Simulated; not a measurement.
AlH3O3: which input changes reach the field gradients?

Cell: a computed structure from the Materials Project (it need not be an observed phase).

```cif
data_AlH3O3
_symmetry_space_group_name_H-M 'P-1'
_symmetry_Int_Tables_number 2
_cell_length_a 5.0629
_cell_length_b 5.1467
_cell_length_c 5.5966
_cell_angle_alpha 64.621
_cell_angle_beta 64.606
_cell_angle_gamma 61.439
loop_
_atom_site_label
_atom_site_type_symbol
_atom_site_symmetry_multiplicity
_atom_site_Wyckoff_symbol
_atom_site_fract_x
_atom_site_fract_y
_atom_site_fract_z
Al Al 2 i 0.3252 0.3331 0.0067
H3 H 2 i 0.4975 0.8462 0.4053
H5 H 2 i 0.1527 0.6253 0.3668
H7 H 2 i 0.8930 0.1361 0.2286
O9 O 2 i 0.5659 0.9362 0.2075
O11 O 2 i 0.3123 0.5543 0.2093
O13 O 2 i 0.9198 0.3138 0.2232
```

One atom of each set is listed.

Reference run. The numbers come from a DFT calculation (PBE, plane waves and PAW, scalar-relativistic, 420 eV cutoff, Γ-centred 5×5×4 k-points, Fermi–Dirac smearing 0.02 eV).

It gives V_zz (10²¹ V/m²) O11 13.26 (η 0.55), H3 4.15 (η 0.05), Al -0.22 (η 0.76), among others. Each of these runs changes the input as listed (caps on SCF iterations aside):

A. scf.occupations.width: 0.02 → not typed; scf.occupations.method: fermi_dirac → tetrahedron; basis.ecutwfc: not typed → 200 eV
B. scf.n_extra_bands: not typed → 4

**Question.** How does each run end, and how far do the gradients move?

**Answer.** 

| run | O11 V_zz (η) | H3 V_zz (η) | Al V_zz (η) | largest change of a gradient tensor, all atoms | note |
| --- | --- | --- | --- | --- | --- |
| A | 9.54 (0.53) | 3.76 (0.05) | 0.24 (0.84) | 3.72 | converged; cutoff below the recommended one; on Al the largest value lies along another axis |
| B | 13.26 (0.55) | 4.15 (0.05) | -0.22 (0.76) | 0.00 | converged |

Run A moves them most, on O11 (V_zz from 13.26 to 9.54); against its own size the tensor moves most on O9 among sites above 0.3 (by 3.41, V_zz from 12.11 to 8.70).

In run A the shift comes from basis.ecutwfc: the other keys steer the path to self-consistency or leave the density as it is (the gap is far wider than the smearing).

On the reference run: The largest force is 0.7 eV/Å, so the atoms aren't at the calculated equilibrium and relaxing them would move these values.

Time and hardware: 3 timed runs behind this (inputs of 14 atoms) took 7.2 to 23 s of wall time each, on one thread of Arm Neoverse V1. Launch command: `dft run input.yaml --threads 1 --pin off --max-ram 2560MiB --backend cpu --events-out ev --progress --plain --runs-dir out`. The hosts were shared, and the program was a development build.
